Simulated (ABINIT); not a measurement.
The system is In2Au.

```
Au In
1.0
     0.00000    3.25100    3.25100
     3.25100    0.00000    3.25100
     3.25100    3.25100    0.00000
Au In
1 2
Cartesian
  0.0000 0.0000 0.0000
  4.8765 4.8765 4.8765
  1.6255 1.6255 1.6255
```

| Property | Result |
| --- | --- |
| Program | ABINIT 10.8.3 (patched build) |
| Task | single point |
| Functional | PBE |
| Potentials or basis | JTH PAW PBE v2.0 |
| Cutoff | 599 eV |
| k mesh | 7 × 7 × 7 |
| Occupations | fermi-dirac, width 0.05 eV |
| Spin | no spin polarisation |

On this cell: pressure 5.9 GPa; largest force zero by symmetry; band gap on the k mesh none (metal or under the smearing width).

The same run follows on a disturbed copy (atoms moved at random, drawn with an rms of 0.05 Å):

```xyz
3
Lattice="0.0000 3.2510 3.2510 3.2510 0.0000 3.2510 3.2510 3.2510 0.0000" Properties=species:S:1:pos:R:3 pbc="T T T"
Au    0.0200    0.0297    0.0156
In    4.9081    4.8397    4.9181
In    1.5866    1.5791    1.6154
```

Q: What does the disturbed cell give?

A: The energy (extrapolated to zero smearing) moves by +11.1 meV/atom; pressure 6.2 GPa; largest force 0.543 eV/Å; band gap on the k mesh none (metal or under the smearing width).

Forces on the atoms (eV/Å):
```
Au  -0.207 -0.497 -0.074
In  -0.126  0.200 -0.160
In   0.333  0.297  0.234
```

Stress tensor (GPa, compression positive):
```
6.32 0.85 0.17
0.85 6.08 1.00
0.17 1.00 6.32
```

Of two timed runs behind this (PBE single point; inputs of 3 atoms), the shorter took 85 s of wall time and the longer 13 min, on one thread of Arm Neoverse V1. Launch command: `abinit run.abi > log 2>&1`. The hosts were shared with other jobs.
